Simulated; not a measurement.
A first try at a comparison of functionals at one structure of AlN, space group Fm-3m, using the Python package of the program (0.2.0).

`xc_aln.py`:
```python
"""One structure of AlN under several functionals."""

import dft as az
import pandas as pd

ECUT = 450
KMESH = (12, 12, 12)
SMEARING = "Fixed"
MAX_SCF = 100

structure = (
    az.Lattice.of((0.0, 1.1814, 1.1814), (1.1814, 0.0, 1.1814), (1.1814, 1.1814, 0.0))
    .atom("Al", (0.0, 0.0, 0.0))
    .atom("N", (0.5, 0.5, 0.5))
)

setup = (
    structure.calculation()
    .basis(ECUT)
    .kpoints(mesh=KMESH)
    .occupations(SMEARING)
    .scf(max_iterations=MAX_SCF)
    .stress()
    .band_table()
)

rows = []
for value in ["pbesol", "rpbe", "blyp", "revpbe", "r2scan"]:
    data = setup.functional(value).run(threads=1).report
    rows.append((value, data["free_energy_ev"] / len(data["lattice"]["sites"]), data["n_iterations"], sum(data["stress_gpa"][i][i] for i in range(3)) / 3, data["gap_by_band_count_ev"], data["n_kpoints"]))

table = pd.DataFrame(rows, columns=["functional", "F/atom (eV)", "iterations", "P (GPa)", "gap by band count (eV)", "k-points"])
print(table.round(5).to_string(index=False))
```

Output of `python xc_aln.py`:
```text
RunWarning: iter 1: σ=0 fill of 4 bands saw a band overlap (occupied 61.4511 eV > unoccupied 55.3473 eV) — on an unconverged iterate often a transient of an unconverged empty band; one that stands at the close is told there (band_overlap_at_count); if the run fails to converge, the spectrum is likely genuinely metallic at σ=0 — use a smearing of finite width or the tetrahedron method (which not every kind of run takes: see the entry of scf.occupations.method in the input reference), with at least one empty band (raise scf.n_extra_bands, or leave it out; where the count is already the smallest k-point's plane-wave count, raise basis.ecutwfc first)
Traceback (most recent call last):
  File "xc_aln.py", line 29, in <module>
    data = setup.functional(value).run(threads=1).report
           ~~~~~~~~~~~~~~~~~~~~~~~~~~~^^^^^^^^^^^
  ...
dft.NonConvergedError: refused after 7 iterations: one_centre_occupation = 5.26e0 (threshold 2.00e0); read on the Al atom at site 0 (counted from 0), in its partial waves of l = 2. The loop had accepted its state. The figure is how many electrons the atom's PAW partial-wave expansion lays in one spin orbital inside its sphere. Of a state that the partial waves describe, at an atom whose sphere does not reach far into another's, it is at most what a level can hold: about one, and more with the corrected tetrahedra; the threshold leaves room over one. Most likely the run has filled a ghost state, a level that the dataset's projectors bind and the atom lacks (a dataset that is sound under one functional can have one under another), or spheres, of atoms or of an atom and its images, overlap so deeply that the expansion counts electrons twice. The SCF's residuals do not see that, and the energy, the forces and the levels can be wrong by many eV: no result is given. To try: another dataset for the element (`hamiltonian.pseudopotentials`: `source: dft` if the run read another table, another `kind`, or another file under `paw`); where atoms stand so close that spheres overlap [...]
```
(Warnings from the package without file and line, shortened; library frames cut from the traceback.)

Find the fault and give the corrected script.

The fault: the cell is far too small. The correction:

```diff
--- before
+++ after
@@ -6,3 +6,3 @@
 ECUT = 450
-KMESH = (12, 12, 12)
+KMESH = (8, 8, 8)
 SMEARING = "Fixed"
@@ -11,3 +11,3 @@
 structure = (
-    az.Lattice.of((0.0, 1.1814, 1.1814), (1.1814, 0.0, 1.1814), (1.1814, 1.1814, 0.0))
+    az.Lattice.of((0.0, 1.969, 1.969), (1.969, 0.0, 1.969), (1.969, 1.969, 0.0))
     .atom("Al", (0.0, 0.0, 0.0))
```

The mended script runs so:

Output of `python xc_aln.py`:
```text
DeckWarning: basis.ecutwfc = 450 eV is below the records' recommended 500 eV, and the density's cutoff is lower with it unless basis.ecutrho_ratio is high enough to keep the records' density cutoff: compare with a run at a higher cutoff
functional  F/atom (eV)  iterations  P (GPa)  gap by band count (eV)  k-points
    pbesol   -452.83176           6 24.81892                 4.98617        29
      rpbe   -464.02901           6 35.91998                 5.16672        29
      blyp   -464.15847           6 35.30542                 5.53760        29
    revpbe   -463.43187           6 34.62308                 5.15954        29
    r2scan   -464.03191           6 23.98443                 5.87574        29
```
(Warnings from the package without file and line.)

The cutoff lies under the one recommended for these potentials in some of the runs. Semilocal gaps usually lie well under measured ones. Under the recommended cutoff a pressure can be off by several GPa, even in sign. This is a high-temperature or high-pressure form, not the ambient phase. Pressure is positive in compression. The starting cell is as deposited in a crystallographic database; the results hold for this polymorph, which needn't be the stable one. Levels are Kohn-Sham eigenvalues on this mesh. Total energies of different functionals can't be compared; pressures, moments and gaps at this one structure can. The whole script took 3.8 s on 1 thread of Intel(R) Xeon(R) Processor @ 2.30GHz, on a shared host, peak memory 0.51 GiB.
